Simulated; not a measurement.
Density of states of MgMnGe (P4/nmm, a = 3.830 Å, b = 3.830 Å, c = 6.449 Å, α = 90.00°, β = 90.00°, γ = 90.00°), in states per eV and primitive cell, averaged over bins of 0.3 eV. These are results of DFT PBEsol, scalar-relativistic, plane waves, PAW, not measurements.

Cutoff 420 eV; k points 10×10×6 on the computed 6-atom cell (Γ-centred); Gaussian smearing, width 0.10 eV; collinear spin from starting moments 0 0 2.2 2.2 0 0 μB.

The cell is relaxed at this level. The states (both spins) are summed by tetrahedra on a 15×15×9 mesh at the self-consistent density. Energies are bin centres; the table starts no lower than −8 eV and ends at 6 eV, or lower where the solved bands end.

It is a metal at this level.

```
E − E_F (eV) total Mn 3d down Mn 3d up Ge 4p up Ge 4p down Mg 3s up Mg 3s down
       -5.60   0.33        0.00      0.02      0.15        0.05      0.05        0.02
       -5.30   1.47        0.03      0.12      0.53        0.34      0.15        0.10
       -5.00   3.79        0.09      0.61      1.39        0.68      0.30        0.19
       -4.70   3.62        0.28      0.38      0.72        1.31      0.15        0.25
       -4.40   1.92        0.23      0.20      0.25        0.75      0.05        0.15
       -4.10   1.68        0.11      0.53      0.44        0.25      0.08        0.05
       -3.80   1.68        0.13      0.31      0.48        0.42      0.06        0.06
       -3.50   2.76        0.22      0.65      0.76        0.67      0.08        0.08
       -3.20   4.52        0.30      1.67      1.33        0.75      0.07        0.10
       -2.90   3.50        0.32      1.17      0.75        0.88      0.06        0.07
       -2.60   4.02        0.49      1.51      0.63        1.01      0.07        0.05
       -2.30   6.80        0.92      3.21      0.80        1.35      0.09        0.08
       -2.00   4.93        0.68      2.25      0.56        1.02      0.05        0.07
       -1.70   5.17        0.65      2.48      0.71        0.84      0.07        0.08
       -1.40   5.54        1.41      2.27      0.48        0.84      0.05        0.10
       -1.10   7.33        1.67      4.12      0.28        0.74      0.03        0.07
       -0.80   5.64        1.61      3.10      0.23        0.30      0.02        0.03
       -0.50   3.94        1.69      1.39      0.31        0.21      0.01        0.04
       -0.20   4.15        1.86      0.99      0.46        0.24      0.08        0.07
        0.10   2.76        1.24      0.56      0.39        0.15      0.06        0.05
        0.40   2.53        1.07      0.58      0.41        0.10      0.04        0.03
        0.70   2.98        1.32      0.79      0.47        0.06      0.03        0.01
        1.00   5.89        3.61      0.98      0.62        0.15      0.03        0.03
        1.30   5.90        3.64      0.65      0.57        0.28      0.02        0.08
        1.60   3.33        1.66      0.33      0.45        0.29      0.02        0.07
        1.90   2.89        1.38      0.24      0.42        0.32      0.03        0.04
        2.20   2.51        1.12      0.19      0.43        0.34      0.03        0.02
        2.50   2.80        1.30      0.15      0.30        0.50      0.12        0.03
        2.80   2.10        0.50      0.14      0.17        0.40      0.21        0.05
        3.10   1.92        0.31      0.12      0.13        0.31      0.21        0.07
        3.40   2.33        0.32      0.10      0.12        0.16      0.23        0.28
        3.70   2.61        0.28      0.09      0.14        0.16      0.23        0.32
        4.00   2.80        0.26      0.09      0.16        0.19      0.29        0.27
        4.30   2.62        0.19      0.08      0.16        0.16      0.33        0.24
        4.60   2.57        0.17      0.07      0.16        0.15      0.29        0.29
        4.90   2.89        0.16      0.07      0.19        0.18      0.31        0.31
        5.20   2.99        0.15      0.06      0.17        0.19      0.25        0.30
        5.50   2.65        0.12      0.06      0.17        0.15      0.19        0.20
        5.80   2.58        0.12      0.06      0.15        0.13      0.14        0.15
```

The columns after the total are the main Löwdin projections on the occupied valence shells of the potentials; 4 others are left out. The rest of the total lies in those, in shells that are empty in the free atom, which aren't projected, and between the atoms.

Only parallel moments were tried here.

Only this magnetic start was tried.

Cost: 1 run of about 3.8 core-minutes, on Arm Neoverse V1 (shared hosts).